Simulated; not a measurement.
# TaF3: the effect of functional

Crystal: TaF3.

```
Ta F
1.0
     3.90120    0.00000    0.00000
     0.00000    3.90120    0.00000
     0.00000    0.00000    3.90120
Ta F
1 3
Cartesian
  0.0000 0.0000 0.0000
  0.0000 0.0000 1.9506
  0.0000 1.9506 0.0000
  1.9506 0.0000 0.0000
```

Alike in all runs:

- Program: an electronic-structure code
- Task: band structure
- Potentials or basis: all-electron LAPW, scalar-relativistic
- Cutoff: 467 eV (chosen from the basis error)
- Basis error allowed: 0.002 eV/atom
- k mesh: 7 × 7 × 7
- Occupations: fermi-dirac, width 0.05 eV
- Spin: no spin polarisation

Q: One run gave: pressure 15.6 GPa. Which functional did it use?
A. LDA
B. r2SCAN
C. PBEsol

A: A.

| functional | pressure (GPa) |
| --- | --- |
| PBEsol | 20.5 |
| LDA | 15.6 |
| r2SCAN | 22.3 |

Runs at the PBE level aren't shown here.

Wall times with 4 atoms in the input: LDA band structure, 21 s; PBEsol band structure, 23 s; r2SCAN band structure, 26 s. They ran on 2 threads of Arm Neoverse V2. Each time covers all that its run computed. The hosts were shared, and the program was a development build.
